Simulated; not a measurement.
AgSbO3: field gradients at two levels of theory

Cell: a measured structure from the Crystallography Open Database (COD) whose atoms were relaxed with PBE, the cell held.

Space group Fd-3m:1 (No. 227); a = 10.2442 Å.

```csv
site,Wyckoff,site symmetry,x,y,z
Ag,16d,.-3m,0.1250,0.1250,0.6250
Sb,16c,.-3m,0.6250,0.6250,0.1250
O,48f,2.mm,0.9523,0.7500,0.2500
```

One atom of each set is listed; the run and its k-mesh use a cell of 20 atoms with edges of 7.24, 7.24, 7.24 Å.

First run. Level of theory: DFT, PBE, plane waves and PAW, scalar-relativistic, 420 eV cutoff, Γ-centred 4×4×4 k-points, Fermi–Dirac smearing 0.02 eV.

```json
{"site": "Ag", "V_zz (10²¹ V/m²)": "16.12", "η": "0.00"}
{"site": "Sb", "V_zz (10²¹ V/m²)": "-0.055", "η": "0.00"}
{"site": "O", "V_zz (10²¹ V/m²)": "9.29", "η": "0.95"}
```

Second run. The same atoms and settings, except that the functional is r2SCAN and the cutoff is 500 eV.

(1) Given the first result, estimate the second.

Results:

(1) 

```
site   V_zz     η  change of V_zz
  Ag  17.97  0.00           +1.85
  Sb   0.25  0.00           +0.30
   O   9.28  0.96           -0.01
```

The largest change of V_zz is on Ag, from 16.12 to 17.97. In per cent, |V_zz| changes by +11 on Ag, 0 on O (all sites that start above 0.5). V_zz changes sign on Sb (same axis).

Without spin–orbit coupling (the program notes it for Ag and Sb) the gradients can shift by some per cent, and by up to a factor of two, as the program warns. With these PAW files V_zz is typically within 2 to 3 % of all-electron values, but misses above 10 % occur on Sb.
For the first run: At this cell the PBE pressure is 8 GPa, so with PBE the cell would grow if it were relaxed. With a gap of 0.4 eV on this mesh, small gradients can still move by 0.1 × 10²¹ V/m² or more as the k-mesh gets denser.
For the second run: The largest force is 0.4 eV/Å, so the atoms aren't at the calculated equilibrium and relaxing them would move these values. With a gap of 0.9 eV on this mesh, small gradients can still move by 0.1 × 10²¹ V/m² or more as the k-mesh gets denser.

Of two timed runs behind this (inputs of 20 atoms), the shorter needed 55 s of wall time and the longer 68 s, on one thread of Arm Neoverse V1. Launch command: `dft run input.yaml --threads 1 --pin off --max-ram 3072MiB --backend cpu --events-out ev --progress --plain --runs-dir out`. The hosts were shared with other jobs. The program was a development build.
